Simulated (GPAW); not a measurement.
# Cu (P6_3/mmc) in GPAW: a series of runs

Aim: see how the results for Cu move with the level of theory and the settings. Levels: PBEsol, PBEsol+D3. Tasks: relaxation of cell and atoms.

All numbers are computed with GPAW 26.7.0; they aren't measurements. Logs are shortened: lines on timing, memory, paths and dates and some standing lists are left out, and cuts for length are marked. The log counts tension as positive stress, the text compression.

## 1. Starting point

The structure is hexagonal, space group P6_3/mmc (No. 194). Conventional cell: a = 2.531 Å, b = 2.531 Å, c = 8.262 Å, α = 90.00°, β = 90.00°, γ = 120.00°. Around Cu (site symmetry -6m2) lie 12 Cu at 2.53 Å. Cu (site symmetry -3m) is surrounded by 12 Cu at 2.53 Å.

This isn't the form of Cu at room conditions, which is fcc.

## 2. Relaxation of cell and atoms, PBEsol

File run.py:

```python
from ase import Atoms
from ase.filters import FrechetCellFilter
from ase.io import write
from ase.optimize import BFGS
from gpaw import GPAW, PW, setup_paths

setup_paths.insert(0, '.')

atoms = Atoms(['Cu', 'Cu', 'Cu', 'Cu'],
              cell=[[2.5307640267, 0.0, 0.0],
                    [-1.2653820134, 2.1917059381, 0.0],
                    [0.0, 0.0, 8.26181508]],
              scaled_positions=[[0.6666666667, 0.3333333333, 0.75],
                                [0.0, 0.0, 0.5],
                                [0.3333333333, 0.6666666667, 0.25],
                                [0.0, 0.0, 0.0]],
              pbc=True)

calc = GPAW(mode=PW(600),
            xc='PBEsol',
            kpts={'size': (8, 8, 2), 'gamma': True},
            occupations={'name': 'fermi-dirac', 'width': 0.05},
            nbands=42,
            convergence={'density': 1e-05, 'forces': 0.0001},
            maxiter=150,
            txt='gpaw.txt')
atoms.calc = calc
opt = BFGS(FrechetCellFilter(atoms), trajectory='relax.traj', logfile='-')
done = opt.run(fmax=0.02, steps=60)
calc.write('gs.gpw')
write('result.traj', atoms)
print('Converged:', done)
print('Cell:', atoms.cell.cellpar().round(4))
print('Volume:', round(atoms.get_volume(), 4))
print(atoms.get_scaled_positions().round(5))
```

Potentials or basis: PAW data sets generated in the run's folder for this functional, pw.

The run is started by

```console
$ gpaw-setup -f PBEsol Cu
$ OMP_NUM_THREADS=1 python run.py
```

gpaw.txt:

```text
__  _  _
 | _ |_)|_||  |
 |__||  | ||/\| - 26.7.0

Input parameters:
  mode=PW(ecut=600.0),
  convergence={'density': 1e-05, 'forces': 0.0001},
  kpts=MonkhorstPack(size=(8, 8, 2), gamma=True),
  maxiter=150,
  nbands=42,
  occupations=Occupations(name='fermi-dirac', width=0.05),
  xc=XC(name='PBEsol')

Diagonalizing LCAO Hamiltonian
Converting LCAO to pw mode

           Cu

       Cu

        Cu

       Cu

Atoms  # Å, Bohr magnetons
|   | symbol |         x |        y |        z |    initial magnetic moments |
|---|--------|-----------|----------|----------|-----------------------------|
| 0 |     Cu |  1.265382 | 0.730569 | 6.196361 | ( 0.0000,  0.0000,  0.0000) |
| 1 |     Cu |  0.000000 | 0.000000 | 4.130908 | ( 0.0000,  0.0000,  0.0000) |
| 2 |     Cu | -0.000000 | 1.461137 | 2.065454 | ( 0.0000,  0.0000,  0.0000) |
| 3 |     Cu |  0.000000 | 0.000000 | 0.000000 | ( 0.0000,  0.0000,  0.0000) |

Unit cell  # Å
| periodic |         x |        y |        z |  lengths |     angles |
|----------|-----------|----------|----------|----------|------------|
|      yes |  2.530764 | 0.000000 | 0.000000 | 2.530764 |  90.000000 |
|      yes | -1.265382 | 2.191706 | 0.000000 | 2.530764 |  90.000000 |
|      yes |  0.000000 | 0.000000 | 8.261815 | 8.261815 | 120.000000 |

Number of symmetries: 12
Symmetry operations  # r_c * U_cc + t_c -> r_c
|    | kind |            matrix            |
|----|------|------------------------------|
|  0 |  σ   |  1, 1, 0,  0,-1, 0,  0, 0, 1 |
|  1 |  S6  |  1, 1, 0, -1, 0, 0,  0, 0,-1 |
|  2 |  E   |  1, 0, 0,  0, 1, 0,  0, 0, 1 |
|  3 |  C2  |  1, 0, 0, -1,-1, 0,  0, 0,-1 |
|  4 |  C2  |  0, 1, 0,  1, 0, 0,  0, 0,-1 |
|  5 |  C3  |  0, 1, 0, -1,-1, 0,  0, 0, 1 |
|  6 |  S6  |  0,-1, 0,  1, 1, 0,  0, 0,-1 |
|  7 |  σ   |  0,-1, 0, -1, 0, 0,  0, 0, 1 |
|  8 |  σ   | -1, 0, 0,  1, 1, 0,  0, 0, 1 |
[... 201 lines left out ...]
Atoms  # Å, Bohr magnetons
|   | symbol |         x |         y |         z |    initial magnetic moments |
|---|--------|-----------|-----------|-----------|-----------------------------|
| 0 |     Cu |  1.265838 |  0.730832 |  6.194032 | ( 0.0000,  0.0000,  0.0000) |
| 1 |     Cu |  0.000000 |  0.000000 |  4.129355 | ( 0.0000,  0.0000,  0.0000) |
| 2 |     Cu | -0.000000 |  1.461664 |  2.064678 | ( 0.0000,  0.0000,  0.0000) |
| 3 |     Cu | -0.000000 | -0.000000 | -0.000000 | ( 0.0000,  0.0000,  0.0000) |

Unit cell  # Å
| periodic |         x |        y |        z |  lengths |     angles |
|----------|-----------|----------|----------|----------|------------|
|      yes |  2.531676 | 0.000000 | 0.000000 | 2.531676 |  90.000000 |
|      yes | -1.265838 | 2.192495 | 0.000000 | 2.531676 |  90.000000 |
|      yes |  0.000000 | 0.000000 | 8.258710 | 8.258710 | 120.000000 |

[... 435 lines left out ...]
|---|--------|-----------|-----------|-----------|-----------------------------|
| 0 |     Cu |  1.277754 |  0.737712 |  6.126699 | ( 0.0000,  0.0000,  0.0000) |
| 1 |     Cu |  0.000000 | -0.000000 |  4.084463 | ( 0.0000,  0.0000,  0.0000) |
| 2 |     Cu | -0.000000 |  1.475423 |  2.042228 | ( 0.0000,  0.0000,  0.0000) |
| 3 |     Cu |  0.000000 |  0.000000 | -0.000000 | ( 0.0000,  0.0000,  0.0000) |

Unit cell  # Å
| periodic |         x |         y |         z |  lengths |     angles |
|----------|-----------|-----------|-----------|----------|------------|
|      yes |  2.555508 |  0.000000 | -0.000000 | 2.555508 |  90.000000 |
|      yes | -1.277754 |  2.213135 | -0.000000 | 2.555508 |  90.000000 |
|      yes |  0.000000 | -0.000000 |  8.168926 | 8.168926 | 120.000000 |

Number of symmetries: 12
Symmetry operations  # r_c * U_cc + t_c -> r_c
|    | kind |            matrix            |
|----|------|------------------------------|
|  0 |  σ   |  1, 1, 0,  0,-1, 0,  0, 0, 1 |
|  1 |  S6  |  1, 1, 0, -1, 0, 0,  0, 0,-1 |
|  2 |  E   |  1, 0, 0,  0, 1, 0,  0, 0, 1 |
|  3 |  C2  |  1, 0, 0, -1,-1, 0,  0, 0,-1 |
|  4 |  C2  |  0, 1, 0,  1, 0, 0,  0, 0,-1 |
|  5 |  C3  |  0, 1, 0, -1,-1, 0,  0, 0, 1 |
|  6 |  S6  |  0,-1, 0,  1, 1, 0,  0, 0,-1 |
|  7 |  σ   |  0,-1, 0, -1, 0, 0,  0, 0, 1 |
|  8 |  σ   | -1, 0, 0,  1, 1, 0,  0, 0, 1 |
[... 169 lines left out ...]
No gap
No difference between direct/indirect transitions

Stress tensor  # eV/Ang^3
|         x |        y |         z |
|-----------|----------|-----------|
|  0.004190 | 0.000000 | -0.000000 |
|  0.000000 | 0.004190 | -0.000000 |
| -0.000000 | 0.000000 |  0.007772 |

Forces  # eV/Ang
|        x |        y |        z |
|----------|----------|----------|
|  0.00000 | -0.00000 | -0.00003 |  # Cu   0
| -0.00000 |  0.00000 |  0.00000 |  # Cu   1
| -0.00000 |  0.00000 |  0.00003 |  # Cu   2
| -0.00000 |  0.00000 |  0.00000 |  # Cu   3
[... 10 lines left out ...]
Atoms  # Å, Bohr magnetons
|   | symbol |         x |         y |         z |    initial magnetic moments |
|---|--------|-----------|-----------|-----------|-----------------------------|
| 0 |     Cu |  1.279033 |  0.738450 |  6.111642 | ( 0.0000,  0.0000,  0.0000) |
| 1 |     Cu |  0.000000 | -0.000000 |  4.074426 | ( 0.0000,  0.0000,  0.0000) |
| 2 |     Cu | -0.000000 |  1.476900 |  2.037210 | ( 0.0000,  0.0000,  0.0000) |
| 3 |     Cu |  0.000000 |  0.000000 | -0.000000 | ( 0.0000,  0.0000,  0.0000) |

Unit cell  # Å
| periodic |         x |         y |         z |  lengths |     angles |
|----------|-----------|-----------|-----------|----------|------------|
|      yes |  2.558066 |  0.000000 |  0.000000 | 2.558066 |  90.000000 |
|      yes | -1.279033 |  2.215350 | -0.000000 | 2.558066 |  90.000000 |
|      yes |  0.000000 | -0.000000 |  8.148852 | 8.148852 | 120.000000 |

Number of symmetries: 12
Symmetry operations  # r_c * U_cc + t_c -> r_c
|    | kind |            matrix            |
|----|------|------------------------------|
|  0 |  σ   |  1, 1, 0,  0,-1, 0,  0, 0, 1 |
|  1 |  S6  |  1, 1, 0, -1, 0, 0,  0, 0,-1 |
|  2 |  E   |  1, 0, 0,  0, 1, 0,  0, 0, 1 |
|  3 |  C2  |  1, 0, 0, -1,-1, 0,  0, 0,-1 |
|  4 |  C2  |  0, 1, 0,  1, 0, 0,  0, 0,-1 |
|  5 |  C3  |  0, 1, 0, -1,-1, 0,  0, 0, 1 |
|  6 |  S6  |  0,-1, 0,  1, 1, 0,  0, 0,-1 |
|  7 |  σ   |  0,-1, 0, -1, 0, 0,  0, 0, 1 |
|  8 |  σ   | -1, 0, 0,  1, 1, 0,  0, 0, 1 |
[... 169 lines left out ...]
No gap
No difference between direct/indirect transitions

Stress tensor  # eV/Ang^3
|         x |        y |         z |
|-----------|----------|-----------|
|  0.004462 | 0.000000 | -0.000000 |
|  0.000000 | 0.004462 | -0.000000 |
| -0.000000 | 0.000000 |  0.005679 |

Forces  # eV/Ang
|        x |        y |        z |
|----------|----------|----------|
| -0.00000 |  0.00000 | -0.00003 |  # Cu   0
|  0.00000 | -0.00000 |  0.00000 |  # Cu   1
|  0.00000 | -0.00000 |  0.00003 |  # Cu   2
|  0.00000 |  0.00000 |  0.00000 |  # Cu   3
[... 442 lines left out ...]
Forces  # eV/Ang
|        x |        y |        z |
|----------|----------|----------|
| -0.00000 |  0.00000 |  0.00001 |  # Cu   0
|  0.00000 |  0.00000 |  0.00000 |  # Cu   1
|  0.00000 | -0.00000 | -0.00001 |  # Cu   2
|  0.00000 |  0.00000 |  0.00000 |  # Cu   3

# Writing to gs.gpw (mode='')
```

It took 2.4 min on 1 thread of Intel Xeon Platinum 8488C (Sapphire Rapids), shared host; peak memory 0.31 GiB.

Results:

- Free energy: -16.8699 eV
- Relaxed volume: 11.50 Å³/atom
- Relaxed cell: a = 2.557 Å, b = 2.557 Å, c = 8.124 Å, α = 90.00°, β = 90.00°, γ = 120.00°
- Space group after relaxing (to 0.05 Å): P6_3/mmc (No. 194)
- Energy gained by relaxing: 2.5 meV/atom
- Ionic steps: 7
- Pressure after relaxing: -0.1 GPa
- Band gap on the k mesh: none (metal or under the smearing width)

The path:
```csv
step,energy change (eV),largest force (eV/Å),pressure (GPa),volume (Å³)
1,0.0000,0.0000,0.45,45.83
2,-0.0005,0.0000,0.39,45.84
3,-0.0074,0.0000,-0.78,46.17
4,-0.0083,0.0000,-0.86,46.20
5,-0.0092,0.0000,-0.78,46.18
6,-0.0099,0.0000,-0.46,46.09
7,-0.0099,0.0000,-0.11,45.99
```

Final structure:
```
Cu
1.0
     2.55670    0.00000    0.00000
    -1.27835    2.21417    0.00000
     0.00000    0.00000    8.12385
Cu
4
Direct
  0.66667 0.33333 0.75000
  0.00000 0.00000 0.50000
  0.33333 0.66667 0.25000
  0.00000 0.00000 0.00000
```

Levels at points of the mesh, in eV from the Fermi level:
| k point | band 19 | band 20 | band 21 | band 22 | band 23 | band 24 | band 25 | band 26 |
| --- | --- | --- | --- | --- | --- | --- | --- | --- |
| (0.00, 0.00, 0.00) | -2.07 | -1.86 | -1.86 | -1.55 | -1.55 | -0.76 | 4.41 | 13.53 |
| (0.00, 0.00, 0.50) | -2.18 | -2.18 | -1.69 | -1.69 | -1.69 | -1.69 | 7.69 | 7.69 |
| (0.50, 0.50, 0.00) | -1.41 | -1.41 | -0.64 | 0.43 | 1.02 | 1.59 | 4.75 | 4.80 |
| (0.50, 0.50, 0.50) | -1.44 | -1.44 | 0.08 | 0.08 | 1.40 | 1.40 | 5.33 | 5.33 |

Caveat: the k mesh is coarse (spacing up to 0.38 Å⁻¹), so the values aren't converged; with this Cu data set, volumes or pressures lay over 1.5 % or 2 GPa off other programs in two to four cells of ten; the real-space grid changes only in steps as the cell moves.

## 3. Relaxation of cell and atoms, PBEsol+D3

Edit run.py of step 2 so:

```diff
@@ -1,2 +1,3 @@
 from ase import Atoms
+from ase.calculators.mixing import SumCalculator
 from ase.filters import FrechetCellFilter
@@ -4,2 +5,3 @@
 from ase.optimize import BFGS
+from dftd3.ase import DFTD3
 from gpaw import GPAW, PW, setup_paths
@@ -26,3 +28,3 @@
             txt='gpaw.txt')
-atoms.calc = calc
+atoms.calc = SumCalculator([calc, DFTD3(method='pbesol', damping='d3zero')])
 opt = BFGS(FrechetCellFilter(atoms), trajectory='relax.traj', logfile='-')
```

Potentials or basis: PAW data sets generated in the run's folder for this functional, pw.

The run is started by

```console
$ gpaw-setup -f PBEsol Cu
$ OMP_NUM_THREADS=1 python run.py
```

It took 3 min on 1 thread of Intel Xeon Platinum 8488C (Sapphire Rapids), shared host; peak memory 0.31 GiB.

The run converged. Its results:

```yaml
Free_energy: -18.5519 eV
Relaxed_volume: 11.01 Å³/atom
Relaxed_cell: a = 2.518 Å, b = 2.518 Å, c = 8.018 Å, α = 90.00°, β = 90.00°, γ = 120.00°
Space_group_after_relaxing_to_0.05_Å: P6_3/mmc (No. 194)
Energy_gained_by_relaxing: 11.5 meV/atom
Ionic_steps: 9
Pressure_after_relaxing: -0.1 GPa
Band_gap_on_the_k_mesh: none (metal or under the smearing width)
Dispersion_energy_per_atom: -0.432 eV
```

Step by step:
```csv
step,energy change (eV),largest force (eV/Å),pressure (GPa),volume (Å³)
1,0.0000,0.0000,-6.65,45.83
2,-0.0091,0.0000,-5.90,45.59
3,-0.0394,0.0000,0.63,43.84
4,-0.0399,0.0000,0.19,43.94
5,-0.0405,0.0000,-0.10,44.02
6,-0.0423,0.0000,-0.62,44.14
7,-0.0444,0.0000,-0.73,44.17
8,-0.0459,0.0000,-0.38,44.09
9,-0.0459,0.0000,-0.09,44.02
```

Final structure:
```yaml
crystal:
  lattice:
    - [2.51790, 0.00000, 0.00000]
    - [-1.25895, 2.18057, 0.00000]
    - [0.00000, 0.00000, 8.01784]
  atoms:
    - { symbol: Cu, position: [0.66667, 0.33333, 0.75000] }
    - { symbol: Cu, position: [0.00000, 0.00000, 0.50000] }
    - { symbol: Cu, position: [0.33333, 0.66667, 0.25000] }
    - { symbol: Cu, position: [0.00000, 0.00000, 0.00000] }
```

Levels at points of the mesh, in eV from the Fermi level:
| k point | band 20 | band 21 | band 22 | band 23 | band 24 | band 25 |
| --- | --- | --- | --- | --- | --- | --- |
| (0.00, 0.00, 0.00) | -1.94 | -1.94 | -1.61 | -1.61 | -0.92 | 4.61 |
| (0.00, 0.00, 0.50) | -2.28 | -1.76 | -1.76 | -1.76 | -1.76 | 7.92 |
| (0.50, 0.50, 0.00) | -1.45 | -0.75 | 0.35 | 1.06 | 1.64 | 4.99 |
| (0.50, 0.50, 0.50) | -1.49 | 0.06 | 0.06 | 1.43 | 1.43 | 5.53 |

Caveat: the k mesh is coarse (spacing up to 0.38 Å⁻¹), so the values aren't converged; with this Cu data set, volumes or pressures lay over 1.5 % or 2 GPa off other programs in two to four cells of ten; the real-space grid changes only in steps as the cell moves; pairwise dispersion overbinds metals, which lowers pressure and volume.
